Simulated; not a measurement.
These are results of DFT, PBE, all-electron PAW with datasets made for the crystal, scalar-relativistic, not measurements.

Each compound is held at the geometry listed; prototypes and MP cells needn't be known phases (conventional cell, sites, settings):

MgF2: P4_2/mnm, a = 4.62 Å, b = 4.62 Å, c = 3.02 Å, α = 90.00°, β = 90.00°, γ = 90.00°; Mg 2a (0.000 0.000 0.000), F 4f (0.303 0.303 0.000); COD 9007534, reported; 5×5×7 k mesh, smearing 0.02 eV, no spin
MgS: P6_3mc, a = 4.05 Å, b = 4.05 Å, c = 6.49 Å, α = 90.00°, β = 90.00°, γ = 120.00°; Mg 2b (0.333 0.667 0.998), S 2b (0.333 0.667 0.378); wurtzite type, relaxed by us; 12×12×7 k mesh, smearing 0.05 eV, no spin
MgSe: P6_3mc, a = 4.22 Å, b = 4.22 Å, c = 6.82 Å, α = 90.00°, β = 90.00°, γ = 120.00°; Mg 2b (0.667 0.333 0.498), Se 2b (0.667 0.333 0.877); MP-relaxed cell mp-1018040; 7×7×4 k mesh, smearing 0.01 eV, no spin
MgO: P6_3mc, a = 3.31 Å, b = 3.31 Å, c = 5.12 Å, α = 90.00°, β = 90.00°, γ = 120.00°; Mg 2b (0.333 0.667 0.992), O 2b (0.333 0.667 0.384); wurtzite type, relaxed by us; 15×15×8 k mesh, smearing 0.08 eV, no spin

Small gradients in metals are mesh-sensitive.

The table gives Vzz at Mg.

```tsv
compound	Vzz	site symmetry
MgF2 (P4_2/mnm)	0.62×10²¹ V/m²	m.mm
MgS (P6_3mc)	0.15×10²¹ V/m²	3m.
MgSe (P6_3mc)	0.09×10²¹ V/m²	3m.
MgO (P6_3mc)	0.55×10²¹ V/m²	3m.
```

Time and hardware: 4 timed runs behind this (inputs of 4 to 6 atoms) needed 10 to 53 s of wall time each, on 1 to 2 threads of Arm Neoverse V1 or Intel Xeon 6975P-C (Granite Rapids), where recorded. Some hosts were shared with other jobs. The program was a development build.
